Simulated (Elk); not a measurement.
**Cu L3-edge absorption of YCu**

```
Y Cu
1.0
     3.45812    0.00000    0.00000
     0.00000    3.45812    0.00000
     0.00000    0.00000    3.45812
Y Cu
1 1
Direct
  0.00000 0.00000 0.00000
  0.50000 0.50000 0.50000
```

Atoms are numbered in the order listed.

The cell is the one relaxed in the Materials Project (mp-712), not relaxed further here; entries there can be hypothetical.

Theory: DFT, PBE, all-electron APW+lo, Dirac cores, scalar-relativistic bands with second-variational spin-orbit coupling (Elk 11.2.3 with local patches).

Sampling and basis: a Γ-centred 8×8×8 k mesh, Fermi–Dirac smearing of 0.272 eV, R·Kmax = 8 on the mean sphere radius, lmax = 10, no spin polarisation; no run of a second program bears this one out, and levels, gaps and moments can depend on Elk's basis and start; second-variational spin–orbit splittings of p shells run somewhat low.

The Cu 2p shell is put among the bands by a local orbital, and Im ε is summed over dipole transitions between independent particles: no core hole and no many-body shifts, Lorentzian width 0.27 eV, then smoothed by a Gaussian of σ = 0.45 eV. The mean is that of the xx, yy and zz components. Energies count from the threshold (the core level to the lowest empty state), 908 eV on the Kohn–Sham scale; measured edges lie higher. Transitions from the deeper spin–orbit partner start 20.2 eV higher and lie outside the range shown. Heights depend on the basis, and the smearing of the occupations adds weight just under the threshold. Peak positions grow less certain, by 1 to 2 eV, past some 12 eV over an onset, and fine ripples come from the finite k mesh.

(1) Where do the distinct peaks (prominence of 5 units or more within the range shown) of the orientation-averaged spectrum lie (height, with the largest as 100)?

(2) Tabulate the spectrum, scaled to 100 at the maximum of the mean.

## Answers

(1) 0.6 eV (100), 3.6 eV (91), 9.9 eV (61), 16.5 eV (57).

(2) 
```json
{"E − threshold (eV)": "-1.4", "mean": "10"}
{"E − threshold (eV)": "-0.4", "mean": "44"}
{"E − threshold (eV)": "0.6", "mean": "100"}
{"E − threshold (eV)": "1.6", "mean": "73"}
{"E − threshold (eV)": "2.6", "mean": "76"}
{"E − threshold (eV)": "3.6", "mean": "91"}
{"E − threshold (eV)": "4.6", "mean": "53"}
{"E − threshold (eV)": "5.6", "mean": "26"}
{"E − threshold (eV)": "6.6", "mean": "25"}
{"E − threshold (eV)": "7.6", "mean": "29"}
{"E − threshold (eV)": "8.6", "mean": "41"}
{"E − threshold (eV)": "9.5", "mean": "60"}
{"E − threshold (eV)": "10.5", "mean": "59"}
{"E − threshold (eV)": "11.5", "mean": "54"}
{"E − threshold (eV)": "12.5", "mean": "54"}
{"E − threshold (eV)": "13.5", "mean": "49"}
{"E − threshold (eV)": "14.5", "mean": "43"}
{"E − threshold (eV)": "15.5", "mean": "51"}
{"E − threshold (eV)": "16.5", "mean": "57"}
{"E − threshold (eV)": "17.5", "mean": "42"}
```

The Elk run behind this (2 atoms in its input) took 7.8 min (wall time) on one thread (processor not recorded).
